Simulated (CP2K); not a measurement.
Runs of CP2K 2026.2 on CoO. Symmetry: R3m, No. 160, trigonal system. Conventional cell: a = 3.204 Å, b = 3.204 Å, c = 7.699 Å, α = 90.00°, β = 90.00°, γ = 120.00°. Co (site symmetry 3m) is surrounded by 4 O at 1.91 to 1.96 Å. O (site symmetry 3m) has 4 Co at 1.91 to 1.96 Å as nearest neighbours. Measurements of this composition are mostly on another form, of space group No. 225.

```csv
task,level,potentials or basis,cell,k mesh,EPS_DEFAULT,NGRIDS,CUTOFF of the grids,points a segment of the path (NPOINTS),bands added on the path,pressure (GPa),moment (μB),largest force (eV/Å)
single point,PBE,"POTENTIAL_UZH Co GTH-PBE-q17, O GTH-PBE-q6; TZVP-MOLOPT-PBE-GTH basis","atoms moved at random, drawn with an rms of 0.02 Å",10 × 10 × 10,1.0E-9,4,850 Ry,-,-,3.1,2.89,0.38
band structure,r2SCAN,"POTENTIAL_UZH Co GTH-SCAN-q17, O GTH-SCAN-q6; TZVP-MOLOPT-SCAN-GTH basis",as given,7 × 7 × 7,1.0E-10,4,1250 Ry,10,4,5.8,3.00,0.42
band structure,LDA,"GTH_POTENTIALS Co GTH-PADE-q17, O GTH-PADE-q6; TZVP-MOLOPT-PBE-GTH basis",as given,7 × 7 × 7,1.0E-10,5,850 Ry,10,4,(a),2.93,0.25
band structure,PBEsol,"POTENTIAL_UZH Co GTH-PBE-q17, O GTH-PBE-q6; TZVP-MOLOPT-PBE-GTH basis",as given,7 × 7 × 7,1.0E-10,4,850 Ry,6,2,-5.2,2.92,(b)
```

Alike in all rows: spin collinear, ferromagnetic start; smearing fermi-dirac 0.05 eV.

Q: Estimate the missing entries.

A: (a) -13.2; (b) 0.27.

Caveats: the basis of atomic orbitals isn't converged, which shifts pressures, moduli and gaps; a cell with one magnetic atom can't hold antiferromagnetic order, which such compounds often take; the potentials were made for another functional, which shifts forces and pressure (some runs).

Wall time of the runs with 2 atoms in the input: PBEsol band structure, 2 min; LDA band structure, 2.3 min; r2SCAN band structure, 3.8 min; PBE single point, 7.4 min. They ran on one thread of Arm Neoverse V1. Launch command of the longest: `OMP_NUM_THREADS=1 cp2k.psmp -i coo_scf.inp -o coo_scf.out`. This isn't a like-for-like benchmark. The hosts were shared with other jobs.
